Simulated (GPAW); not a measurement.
Crystal: Al.

```
Al
1.0
     2.81246    0.00000    0.00000
    -1.40623    2.43566    0.00000
     0.00000    0.00000    4.86685
Al
2
Cartesian
  0.0000 1.6238 1.2167
  1.4062 0.8119 3.6501
```

This isn't the form of Al at room conditions, which is fcc.

```yaml
Program: GPAW 26.7.0
Task: relaxation of cell and atoms
Functional: PBEsol
Dispersion: D3(BJ)
Potentials_or_basis: PAW data sets generated in the run's folder for this functional
Cutoff: 600 eV
Basis: pw
k_mesh: 11 × 11 × 6
Occupations: fermi-dirac, width 0.05 eV
Spin: no spin polarisation
```

At the start: pressure -4.3 GPa; volume 16.67 Å³/atom.

Question: How do energy, volume and symmetry change on relaxing?

Answer: Over 6 steps the energy falls by 23.8 meV/atom and the volume is 15.74 Å³/atom (-5.6 %); space group P6_3/mmc (No. 194, to 0.05 Å).

The path:
```csv
step,energy change (eV),largest force (eV/Å),pressure (GPa),volume (Å³)
1,0.0000,0.0000,-4.26,33.34
2,-0.0099,0.0000,-3.64,33.02
3,-0.0414,0.0000,1.20,31.05
4,-0.0432,0.0000,1.03,31.10
5,-0.0472,0.0000,0.07,31.41
6,-0.0476,0.0000,-0.09,31.47
```

Final structure:
```cif
data_structure
_symmetry_space_group_name_H-M 'P 1'
_symmetry_Int_Tables_number 1
_cell_length_a 2.8012
_cell_length_b 2.8012
_cell_length_c 4.6311
_cell_angle_alpha 90.000
_cell_angle_beta 90.000
_cell_angle_gamma 120.000
_cell_volume 31.47
loop_
_atom_site_label
_atom_site_type_symbol
_atom_site_fract_x
_atom_site_fract_y
_atom_site_fract_z
_atom_site_occupancy
Al1 Al 0.33333 0.66667 0.25000 1
Al2 Al 0.66667 0.33333 0.75000 1
```

Caveat: the real-space grid changes only in steps as the cell moves; pairwise dispersion overbinds metals, which lowers pressure and volume.

The PBEsol+D3(BJ) cell relaxation behind this (2 atoms in its input) took 34 s of wall time on one thread of Intel Xeon 6975P-C (Granite Rapids). The host was shared with other jobs, which can slow a run.
